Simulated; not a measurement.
A relaxation computed with an electronic-structure code, from input to last step.

```yaml
crystal:
  lattice:
    - [2.993, 0.0, 0.0]
    - [0.0, 2.993, 0.0]
    - [0.0, 0.0, 2.993]
  atoms:
    - { symbol: Fe, position: [0.0, 0.0, 0.0], spin: 3.5 }
    - { symbol: Rh, position: [0.5, 0.5, 0.5], spin: 1.12 }
basis:
  ecutwfc: 420
kpoints:
  mp_grid: { grid: [14, 14, 14] }
hamiltonian:
  xc: pbe
scf:
  occupations: { method: gaussian, width: 0.1 }
output:
  forces: true
  stress: true
  eigenvalues: true
  populations: true
magnetization:
  spin_polarized: true
relax:
  adjacent_minimum: "off"
  f_tol: 0.005
  max_steps: 80
  cell: { stress_tol: 0.05 }
```

```bash
dft run input.yaml --threads 1 --pin off --max-ram 2560MiB --backend cpu --events-out ev --progress --plain --runs-dir out
```

These are results of DFT PBE, scalar-relativistic, plane waves, PAW, not measurements.

Of 4 frames 4 are shown, positions in Å and forces in eV/Å; the SCF threshold varies from step to step. Steps run on the plane waves of an earlier cell, with a Pulay correction in the pressure. The basis is chosen afresh for the last frame, the zero of the energies, and at times for earlier ones too; energy and pressure step there, also at an unchanged geometry.

```xyz
2
Lattice="2.9930 0.0000 0.0000 0.0000 2.9930 0.0000 0.0000 0.0000 2.9930" Properties=species:S:1:pos:R:3:forces:R:3 pbc="T T T" step=1 free_energy_over_end_meV_per_atom=1.98 pressure_GPa=3.13
Fe    0.0000    0.0000    0.0000    0.0000    0.0000    0.0000
Rh    1.4965    1.4965    1.4965    0.0000    0.0000    0.0000
2
Lattice="3.0116 0.0000 0.0000 0.0000 3.0116 0.0000 0.0000 0.0000 3.0116" Properties=species:S:1:pos:R:3:forces:R:3 pbc="T T T" step=2 free_energy_over_end_meV_per_atom=0.26 pressure_GPa=-0.67
Fe    0.0000    0.0000    0.0000    0.0000    0.0000    0.0000
Rh    1.5058    1.5058    1.5058    0.0000    0.0000    0.0000
2
Lattice="3.0083 0.0000 0.0000 0.0000 3.0083 0.0000 0.0000 0.0000 3.0083" Properties=species:S:1:pos:R:3:forces:R:3 pbc="T T T" step=3 free_energy_over_end_meV_per_atom=0.13 pressure_GPa=-0.02
Fe    0.0000    0.0000    0.0000    0.0000    0.0000    0.0000
Rh    1.5041    1.5041    1.5041    0.0000    0.0000    0.0000
2
Lattice="3.0083 0.0000 0.0000 0.0000 3.0083 0.0000 0.0000 0.0000 3.0083" Properties=species:S:1:pos:R:3:forces:R:3 pbc="T T T" step=4 free_energy_over_end_meV_per_atom=0.00 pressure_GPa=-0.02
Fe    0.0000    0.0000    0.0000    0.0000    0.0000    0.0000
Rh    1.5041    1.5041    1.5041    0.0000    0.0000    0.0000
```

Time: 48 s on 1 thread of Arm Neoverse V1 (shared host), peak memory 0.41 GiB.

Only parallel moments were tried here.